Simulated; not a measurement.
Crystal: CoPd.

```
Pd Co
1.0
     1.34593    0.77707    4.29392
    -1.34593    0.77707    4.29392
     0.00000   -1.55415    4.29392
Pd Co
1 1
Cartesian
  0.0000 0.0000 6.4409
  0.0000 0.0000 0.0000
```

The cell comes from a database or a generator and needn't be the stable form of this composition.

Base run:

* Program: an electronic-structure code
* Functional: PBE
* Potentials or basis: built-in PAW
* Cutoff: 420 eV (not typed: the program's choice for these potentials)
* k mesh: 10 × 10 × 10
* Occupations: fermi-dirac, width 0.05 eV
* Spin: collinear spin, ferromagnetic start
* Starting moments: [0.0, 4.0] μB
* Fixed moment: 4 μB

Its results: pressure 12.0 GPa; site moments Pd +1.03; Co +2.71 μB.

Task: The run is repeated on the same cell with these changes: fixed moment from 4 μB to 1 μB; moments at the start from [0.0, 4.0] to [0.0, 1.0]. What comes out?

Result: Pressure -4.4 GPa; site moments Pd -0.08; Co +1.17 μB.

Caveats: the total moment is fixed, so each spin has its own Fermi level; the thresholds are loose for stress.

Cost: of two timed runs behind this (PBE single point; inputs of 2 atoms), the shorter took 6.9 s of wall time and the longer 12 s, on 2 threads of Intel Xeon Platinum 8259CL (Skylake/Cascade Lake). The hosts were shared with other jobs. The program was a development build.
